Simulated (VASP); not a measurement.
Write the native input for VASP 6.6.1 that does the following.

- Task: single point
- Functional: PBE
- Potentials or basis: VASP PAW PBE potentials, release 64 (Li_sv, Si, O)
- Cutoff: 520 eV
- k mesh: 4 × 4 × 5
- Occupations: fermi-dirac, width 0.02 eV
- Spin: no spin polarisation
- Dipole correction: no
- Further INCAR settings: LREAL = Auto; ALGO = Fast; EDIFF = 1e-06; NBANDS = 59

The structure of Li2Si2O5 lies in POSCAR:

```
Li2Si2O5
1.0
    2.9035000000     -7.2910000000      0.0000000000
    2.9035000000      7.2910000000      0.0000000000
    0.0000000000      0.0000000000      4.7730000000
Li Si O
4 4 10
Direct
    0.9064312978      0.7908880264      0.5052069053
    0.0935687022      0.2091119736      0.5052069053
    0.2091119736      0.0935687022      0.0052069053
    0.7908880264      0.9064312978      0.0052069053
    0.4917417714      0.1968813589      0.5068544473
    0.5082582286      0.8031186411      0.5068544473
    0.8031186411      0.5082582286      0.0068544473
    0.1968813589      0.4917417714      0.0068544473
    0.2390004583      0.0984311709      0.6040116779
    0.7609995417      0.9015688291      0.6040116779
    0.9015688291      0.7609995417      0.1040116779
    0.0984311709      0.2390004583      0.1040116779
    0.7353883676      0.4609075418      0.6673197614
    0.2646116324      0.5390924582      0.6673197614
    0.5390924582      0.2646116324      0.1673197614
    0.4609075418      0.7353883676      0.1673197614
    0.5000000000      0.0000000000      0.5710544161
    0.0000000000      0.5000000000      0.0710544161
```

The cell isn't the ideal one: ions relaxed at fixed cell.

These files were run (other wordings do the same):

INCAR

```
SYSTEM = Li2Si2O5
  PREC = Accurate
  ENCUT = 520
  EDIFF = 1E-6
  ISMEAR = -1
  SIGMA = 0.02
  LREAL = Auto
  LASPH = .True.
  NELM = 100
  ALGO = Fast
  ISIF = 2
  LWAVE = .False.
  LCHARG = .False.
  GGA = PE
  NBANDS = 59
```

KPOINTS

```
regular mesh
0
Gamma
  4 4 5
  0 0 0
```

Potentials or basis: VASP PAW PBE potentials, release 64 (Li_sv, Si, O).

Run with:

```sh
$ cat potpaw_PBE.64/Li_sv/POTCAR potpaw_PBE.64/Si/POTCAR potpaw_PBE.64/O/POTCAR > POTCAR
$ mpirun -np 1 vasp_std > vasp.out
```

Results of the run:

```json
{
 "Largest force": "0.076 eV/Å",
 "Band gap on the k mesh": "5.35 eV, indirect (least direct gap 5.43 eV)"
}
```

Caveat: an odd mesh through Γ misses points on the zone boundary, where band edges often lie.

It took 8.4 min on 1 thread of Intel(R) Xeon(R) Platinum 8559C (Emerald Rapids) (shared host), peak memory 0.42 GiB.
